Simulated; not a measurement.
# EuSe: strain and displacement

```xyz
2
Lattice="0.0000 3.0644 3.0644 3.0644 0.0000 3.0644 3.0644 3.0644 0.0000" Properties=species:S:1:pos:R:3 pbc="T T T"
Eu    0.0000    0.0000    0.0000
Se    3.0644    3.0644    3.0644
```

Atom numbers follow the list: Eu1, Se2.

Conventional cell: a = 6.129 Å, b = 6.129 Å, c = 6.129 Å, α = 90.00°, β = 90.00°, γ = 90.00°. Around Eu (atom 1) lie 6 Se at 3.06 Å. Se (atom 2) is surrounded by 6 Eu at 3.06 Å.

The cell is the one relaxed in the Materials Project (mp-21009), not relaxed further here; entries there can be hypothetical.

Semilocal functionals without a Hubbard term describe localised f shells poorly; where the shell is localised, the real material differs.

Other magnetic orders may lie lower; this is the state that the run reached.

Spin–orbit coupling is left out, though it moves levels of the heavy atoms by tenths of an eV or more.

Computed with an electronic-structure code, DFT, PBEsol, all-electron LAPW, scalar-relativistic.

Numerical set-up: a Γ-centred 9×9×9 k mesh, Fermi–Dirac smearing of 0.03 eV, basis error target 1 meV/atom, spin-polarised from start moments Eu1 7 μB.

The unchanged cell is at -3.18 GPa, so energy changes include a term −P ΔV where the volume moves.

In a metal, stresses and small energies carry noise from the k mesh.

x, y and z are the Cartesian axes of the cell as listed; fractional coordinates follow a strain, and an engineering shear is twice the off-diagonal strain component.

With xy engineering shear strain of -4 %: energy change +3 meV/atom; stress change (xx, yy, zz, yz, xz, xy) 0.02, 0.02, -0.03, 0.00, 0.00, 0.93 GPa, compression positive; moment 6.98 → 6.98 μB.

(1) With this change (x and y strained by +4 %, z held), what becomes of the energy and stress and moment?

Answers

(1) Energy change +71 meV/atom; stress change (xx, yy, zz, yz, xz, xy) -3.00, -3.00, -0.44, 0.00, 0.00, 0.00 GPa, compression positive; moment 6.98 → 7.00 μB.

Run times: 3 timed runs behind this (inputs of 2 atoms) needed 33 s to 8.2 min of wall time each, on one thread of AMD EPYC 9R45 (Zen 5), where recorded. Launch command: `dft run input.yaml --threads 1 --pin off --max-ram 3072MiB --backend cpu --events-out ev --progress --plain --runs-dir out`. Some hosts were shared, so the times are rough. The program was a development build.
